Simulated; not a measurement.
## ZnS: pressure and energy above lowest point against volume scale

All results are calculated. Free energy against uniform scaling of the volume at fixed shape and fractions; periodic cell, basis, potentials, k mesh and filling as listed.

The cell before it is scaled or strained (space group R3m, No. 160):
```
cell vectors (Å)
   1.9031     1.0987     9.3519
  -1.9031     1.0987     9.3519
   0.0000    -2.1975     9.3519
atoms (fractions of the cell vectors)
Zn  0.99997  0.99997  0.99997
Zn  0.22227  0.22227  0.22227
Zn  0.44461  0.44461  0.44461
S   0.08327  0.08327  0.08327
S   0.52784  0.52784  0.52784
S   0.30536  0.30536  0.30536
```

Settings of every row: functional LDA; dispersion none; potentials PAW; wave cutoff 500 eV; density cutoff 2000 eV; k mesh 6x6x6; k shift 0x0x0; occupations fixed; smearing width 0 eV; spin none; SCF threshold exponent -9.

Limits: stress loosely converged; the cell comes from a prototype or a list of computed structures and needn't be the stable phase.

| row | volume scale | V (Å³/atom) | pressure (GPa) | energy above lowest point (meV/atom) |
| --- | --- | --- | --- | --- |
| 1 | 0.88 | 17.208 | 7.85 | 30.9 |
| 2 | 0.92 | 17.99 | 2.99 | 4.8 |
| 3 | 0.96 | 18.773 | -0.87 | 0 |
| 4 | 1 | 19.555 | -3.93 | 12 |
| 5 | 1.04 | 20.337 | ? | ? |
| 6 | 1.08 | 21.119 | -8.3 | 73.4 |
| 7 | 1.12 | 21.901 | -9.83 | 117.8 |

Question: what pressure and energy above lowest point should row 5 give?

Worked fit of pressure. Take u = (V_r/V)^(2/3) − 1 with V_r = 19.164 Å³ an atom, which is twice the finite (Eulerian) strain; such expansions in the strain, on which the Birch-Murnaghan equation of state is built, carry the rest volume and the bulk modulus. The shown rows have u = 0.07441, 0.04305, 0.01384, -0.01337, -0.06271, -0.08515. Least squares give pressure = −2.489 + 112.31 × u + 333.9 × u² + 322 × u³ GPa; a parabola predicts inner rows, each left out in turn, worse (root mean square 0.049 against 0.0026 GPa). All shown rows lie on it to the printed digit. The pressure vanishes at u = 0.0208, or V = 18.58 Å³ an atom, and there the bulk modulus at fixed shape and fractions is B = −V dP/dV = (2/3)(1 + u) dP/du = 86.2 GPa. Letting shape and atoms relax would as a rule lower it, by much in layered, chain or molecular crystals. The withheld row has u = -0.03883, so the fit gives −2.489 + 112.31 × (-0.03883) + 333.9 × (-0.03883)² + 322 × (-0.03883)³ = -6.37 GPa.

The calculation gave -6.37 GPa. The fit meets it to the printed digit.

Worked fit of energy above lowest point. Take u = (V_r/V)^(2/3) − 1 with V_r = 19.164 Å³ an atom, which is twice the finite (Eulerian) strain; such expansions in the strain, on which the Birch-Murnaghan equation of state is built, carry the rest volume and the bulk modulus. The shown rows have u = 0.07441, 0.04305, 0.01384, -0.01337, -0.06271, -0.08515. Least squares give energy above lowest point = 4.13 − 447.3 × u + 10650 × u² + 2646 × u³ meV/atom; a parabola predicts inner rows, each left out in turn, worse (root mean square 0.4 against 0.026 meV/atom). All shown rows lie on it to the printed digit. Its lowest point lies at u = 0.0208, or V = 18.58 Å³ an atom, and the curvature there gives the bulk modulus at fixed shape and fractions, B = (4/9)(1 + u)² E″(u)/V = 86.4 GPa. Letting shape and atoms relax would as a rule lower it, by much in layered, chain or molecular crystals. The withheld row has u = -0.03883, so the fit gives 4.13 − 447.3 × (-0.03883) + 10650 × (-0.03883)² + 2646 × (-0.03883)³ = 37.4 meV/atom.

The calculation gave 37.4 meV/atom. The fit meets it to the printed digit.

Run times: 7 timed runs behind this (inputs of 6 atoms) needed 14 to 18 s of wall time each (median 15 s), on one thread of Arm Neoverse V1. The hosts were shared, so the times are rough. The program was a development build.
